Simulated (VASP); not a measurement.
# C (P6_3/mmc) in VASP: a series of runs, part 2 of 2

VASP 6.6.1.

**3. Single point, PBEsol**

This run uses another cell than the first one, of 5.63 Å³/atom, 1.087 times its volume.

The input, INCAR:

```
SYSTEM = C
PREC     = Accurate       ! precision mode
ENCUT    = 520            ! plane-wave cutoff, eV
EDIFF    = 1E-6           ! SCF threshold, eV
ISMEAR   = -1             ! smearing method
SIGMA    = 0.05           ! smearing width, eV
LREAL    = .False.        ! projectors in reciprocal space
LASPH    = .True.         ! aspherical terms in the spheres
NELM     = 60             ! most SCF steps
ALGO     = Normal         ! electronic algorithm
ISIF     = 2              ! what is computed and relaxed
LWAVE    = .False.        ! write WAVECAR
LCHARG   = .False.        ! write CHGCAR
GGA      = PS             ! functional
NBANDS   = 16             ! bands
```

The input, KPOINTS:

```
regular mesh
0
Gamma
  8 8 4
  0 0 0
```

The input, POSCAR:

```
C
1.0
    2.4988818069      0.0000000000      0.0000000000
   -1.2494409034      2.1640951258      0.0000000000
    0.0000000000      0.0000000000      4.1607094855
C
4
Direct
    0.3333333333      0.6666666667      0.0627973083
    0.6666666667      0.3333333333      0.5627973083
    0.3333333333      0.6666666667      0.4372026917
    0.6666666667      0.3333333333      0.9372026917
```

Potentials or basis: VASP PAW PBE potentials, release 64 (C).

Launch:

```sh
cat potpaw_PBE.64/C/POTCAR > POTCAR
mpirun -np 1 vasp_std > vasp.out
```

OUTCAR:

```text
SYSTEM = C
   PREC = Accurate
   ENCUT = 520
   EDIFF = 1E-6
   ISMEAR = -1
   LREAL = .False.
   LASPH = .True.
   NELM = 60
   ISIF = 2
   GGA = PS

 ion  position               nearest neighbor table
   1  0.333  0.667  0.063-   4 1.53   4 1.53   4 1.53   3 1.56
   2  0.667  0.333  0.563-   3 1.53   3 1.53   3 1.53   4 1.56
   3  0.333  0.667  0.437-   2 1.53   2 1.53   2 1.53   1 1.56
   4  0.667  0.333  0.937-   1 1.53   1 1.53   1 1.53   2 1.56

  LATTYP: Found a hexagonal cell.
 ALAT       =     2.4988818069
 C/A-ratio  =     1.6650285236

  Lattice vectors:

 A1 = (   2.4988818069,   0.0000000000,   0.0000000000)
 A2 = (  -1.2494409034,   2.1640951258,   0.0000000000)
 A3 = (   0.0000000000,   0.0000000000,   4.1607094855)

Analysis of symmetry for initial positions (statically):
=====================================================================
 Subroutine PRICEL returns:
 Original cell was already a primitive cell.

 Routine SETGRP: Setting up the symmetry group for a
 hexagonal supercell.

 Subroutine GETGRP returns: Found 24 space group operations
[... 175 lines left out ...]
 cond. band min:      13.5497136870   @ k =   0.3750   0.2500   0.0000
 fundamental gap:      3.4199632461
 Fermi energy:        11.1286759346

 k-point     1 :       0.0000    0.0000    0.0000
  band No.  band energies     occupation
      1     -11.8258      2.00000
      2      -6.1552      2.00000
      3      -3.7599      2.00000
      4       7.0055      2.00000
      5       7.0055      2.00000
      6       9.6239      2.00000
[... 433 lines left out ...]
      3      -0.6360      2.00000
      4      -0.6360      2.00000
      5       4.8843      2.00000
      6       4.8843      2.00000
[... 8 lines left out ...]
     15      25.7870      0.00000
     16      25.7870      0.00000

 [... further k-points ...]

------------------------ aborting loop because EDIFF is reached ----------------------------------------

  FORCE on cell =-STRESS in cart. coord.  units (eV):
  Direction    XX          YY          ZZ          XY          YZ          ZX
  --------------------------------------------------------------------------------------
  -------------------------------------------------------------------------------------
  Total        0.1587197      0.1587197      0.1393702      0.0000000      0.0000000      0.0000000
  in kB       11.3019154     11.3019154      9.9240966      0.0000000      0.0000000      0.0000000
  external PRESSURE =      10.8426424 kB  Pullay stress =       0.0000000 kB

 VOLUME and BASIS-vectors are now :
 -----------------------------------------------------------------------------
  energy-cutoff  :      520.00
  volume of cell :       22.50
      direct lattice vectors                 reciprocal lattice vectors
     2.498881807  0.000000000  0.000000000     0.400178991  0.231043448  0.000000000
    -1.249440903  2.164095126  0.000000000     0.000000000  0.462086896  0.000000000
     0.000000000  0.000000000  4.160709485     0.000000000  0.000000000  0.240343625

 POSITION                                       TOTAL-FORCE (eV/Angst)
 -----------------------------------------------------------------------------------
     -0.00000      1.44273      0.26128        -0.000000     -0.000000      0.005018
      1.24944      0.72137      2.34164         0.000000      0.000000      0.005018
     -0.00000      1.44273      1.81907        -0.000000     -0.000000     -0.005018
      1.24944      0.72137      3.89943         0.000000     -0.000000     -0.005018
 -----------------------------------------------------------------------------------
    total drift:                               -0.000000      0.000000     -0.000000

  FREE ENERGIE OF THE ION-ELECTRON SYSTEM (eV)
  ---------------------------------------------------
  free  energy   TOTEN  =       -38.4031350939 eV

  energy  without entropy=      -38.4031350938  energy(sigma->0) =      -38.40313509
```

It used 6.4 s of CPU time on 1 thread of Intel(R) Xeon(R) Platinum 8559C (Emerald Rapids), on a shared host, which was overloaded at the time.

Results:

- Free energy: -38.4031 eV
- Pressure: 1.1 GPa
- Largest force: 0.005 eV/Å
- Band gap on the k mesh: 3.42 eV, indirect (least direct gap 4.92 eV)

Forces in eV/Å, atoms in the order of the input:
```
C    0.000  0.000  0.005
C    0.000  0.000  0.005
C    0.000  0.000 -0.005
C    0.000  0.000 -0.005
```

Caveat: the PAW data sets were made with another functional, which shifts forces and pressure a little.

**4. Relaxation of cell and atoms, PBEsol**

This run uses another cell than the first one, of 5.66 Å³/atom, 1.095 times its volume.

The input, INCAR:

```
SYSTEM = C
  PREC = Accurate
  ENCUT = 600
  EDIFF = 1E-6
  ISMEAR = -1
  SIGMA = 0.05
  LREAL = .FALSE.
  LASPH = .TRUE.
  NELM = 60
  ALGO = Fast
  ISIF = 3
  LWAVE = .FALSE.
  LCHARG = .FALSE.
  GGA = PS
  IBRION = 2
  NSW = 80
  EDIFFG = -0.01
```

The input, KPOINTS:

```
Automatic mesh
0
G
  8 8 4
  0 0 0
```

The input, POSCAR:

```
C
1.0
    2.5199982604      0.0000000000      0.0000000000
   -1.2599991302      2.1823825110      0.0000000000
    0.0000000000      0.0000000000      4.1200000000
C
4
Direct
    0.3333333333      0.6666666667      0.0625000000
    0.6666666667      0.3333333333      0.5625000000
    0.3333333333      0.6666666667      0.4375000000
    0.6666666667      0.3333333333      0.9375000000
```

Launch:

```sh
cat potpaw_PBE.64/C/POTCAR > POTCAR
mpirun -np 1 vasp_std > vasp.out
```

Run time: 33 s. Hardware: 1 thread of Intel Xeon Platinum 8559C (Emerald Rapids), shared host; peak memory 0.13 GiB.

Results (log left out):

```yaml
Free_energy: -38.4127 eV
Relaxed_volume: 5.63 Å³/atom
Relaxed_cell: a = 2.500 Å, b = 2.500 Å, c = 4.161 Å, α = 90.00°, β = 90.00°, γ = 120.00°
Space_group_after_relaxing_to_0.05_Å: P6_3/mmc (No. 194)
Energy_gained_by_relaxing: 5.4 meV/atom
Ionic_steps: 6
Pressure_after_relaxing: -0.1 GPa
Band_gap_on_the_k_mesh: 3.42 eV, indirect (least direct gap 4.91 eV)
```

Stress tensor (GPa, compression positive):
```
-0.24  0.00  0.00
 0.00 -0.24  0.00
 0.00  0.00  0.17
```

The path:
| step | energy change (eV) | largest force (eV/Å) | pressure (GPa) | volume (Å³) |
| --- | --- | --- | --- | --- |
| 1 | 0.0000 | 0.0381 | -2.39 | 22.66 |
| 2 | 0.0099 | 0.0026 | 3.21 | 22.37 |
| 3 | -0.0214 | 0.0289 | -0.17 | 22.53 |
| 4 | -0.0214 | 0.0291 | -0.22 | 22.53 |
| 5 | -0.0214 | 0.0596 | 0.11 | 22.51 |
| 6 | -0.0215 | 0.0013 | -0.10 | 22.53 |

Final structure:
```
CELL_PARAMETERS angstrom
2.50017 0.00000 0.00000
-1.25008 2.16521 0.00000
0.00000 0.00000 4.16127
ATOMIC_POSITIONS crystal
C 0.33333 0.66667 0.06280
C 0.66667 0.33333 0.56280
C 0.33333 0.66667 0.43720
C 0.66667 0.33333 0.93720
```

Levels at points of the mesh, in eV from the valence-band top:
```
           k point  band 5  band 6  band 7  band 8  band 9  band 10  band 11  band 12
(0.00, 0.00, 0.00)   -3.12   -0.51    0.00    0.00    4.91     4.91     5.31     8.19
(0.50, 0.00, 0.00)   -9.39   -6.55   -6.09   -3.18    4.35     7.90     8.23     8.35
(0.00, 0.00, 0.50)   -1.88   -1.88   -1.88   -1.88    7.22     7.22     7.22     7.22
(0.50, 0.00, 0.50)   -5.17   -5.17   -4.88   -4.88    5.78     5.78     6.44     6.44
```

Caveat: the PAW data sets were made with another functional, which shifts forces and pressure a little.

**5. The runs side by side**

| task | cell | k mesh | cutoff (eV) | gap on the mesh (eV) | pressure (GPa) | largest force (eV/Å) |
| --- | --- | --- | --- | --- | --- | --- |
| single point | P6_3/mmc, 5.18 Å³/atom | 13 × 13 × 7 | 520 | 2.88 | 45.3 | 0.11 |
| single point | P6_3/mmc, 5.63 Å³/atom | 8 × 8 × 4 | 520 | 3.42 | 1.1 | 0.01 |
| relaxation of cell and atoms | relaxed | 8 × 8 × 4 | 600 | 3.42 | -0.1 | - |

Alike in all rows: level PBEsol; potentials or basis VASP PAW PBE potentials, release 64 (C); no spin polarisation; smearing fermi-dirac 0.05 eV.

Caveats: the PAW data sets were made with another functional, which shifts forces and pressure a little; the pressure on the cell as given is tens of GPa (some runs); an odd mesh through Γ misses points on the zone boundary, where band edges often lie (some runs).

Total energies depend on the potentials used, so only differences within one code and one set of settings carry meaning.
